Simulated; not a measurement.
## InAgSe2 under changes of volume

One of the cells (27.051 Å³/atom); the others are scaled copies at fixed shape and fractional positions:

```
In Ag Se
1.0
    -3.04500    3.04500    5.83500
     3.04500   -3.04500    5.83500
     3.04500    3.04500   -5.83500
In Ag Se
2 2 4
Direct
  0.25000 0.75000 0.50000
  0.50000 0.50000 0.00000
  0.75000 0.25000 0.50000
  0.00000 0.00000 0.00000
  0.12500 0.62500 0.00000
  0.87500 0.87500 0.50000
  0.62500 0.12500 0.00000
  0.37500 0.37500 0.50000
```

| Item | Value |
| --- | --- |
| Program | unnamed code |
| Functional | PBE |
| Potentials or basis | all-electron LAPW, scalar-relativistic |
| Cutoff | 282 eV (chosen from the basis error) |
| Basis error allowed | 0.001 eV/atom |
| k mesh | 6 × 6 × 6 |
| Occupations | fermi-dirac, width 0.05 eV |
| Spin | no spin polarisation |

```tsv
volume (Å³/atom)	energy over the lowest point (meV/atom)	pressure (GPa)	largest force (eV/Å)
25.428	76.35	8.1	0.060
25.969	52.00	6.4	0.018
26.510	32.98	4.9	0.022
27.051	18.75	3.6	0.059
27.592	?	?	?
28.133	2.68	1.3	0.127
28.674	0.00	0.3	0.158
```

Q: What does the run at 27.592 Å³/atom give?

A: Energy over the lowest point 8.80 meV/atom; pressure 2.4 GPa; largest force 0.094 eV/Å.

Worked out: A Birch-Murnaghan fit of order 3 (a polynomial in V^(-2/3)) to the other rows has its minimum at 28.87 Å³/atom, just outside them, with B0 = V·E''(V) = 47 GPa and B' = 4.8 at fixed shape and positions, which overstates the stiffness. It gives 8.80 meV/atom at 27.592 Å³/atom, against the run's 8.80, and -dE/dV = 2.4 GPa, against 2.4.

Energies are extrapolated to zero smearing.

Caveats: the cell's inner coordinates are idealised or old, which leaves forces on the atoms.

Time and hardware: 7 timed runs behind this (PBE single point; inputs of 8 atoms) took 1.9 to 2.5 min of wall time each (median 2.4 min), on 4 threads of Intel Xeon at 2.7 GHz. Launch command: `dft run input.yaml --threads 4 --pin off --max-ram 12288MiB --backend cpu --events-out ev --progress --plain --runs-dir out`. The hosts were shared, so the times are rough. The program was a development build.
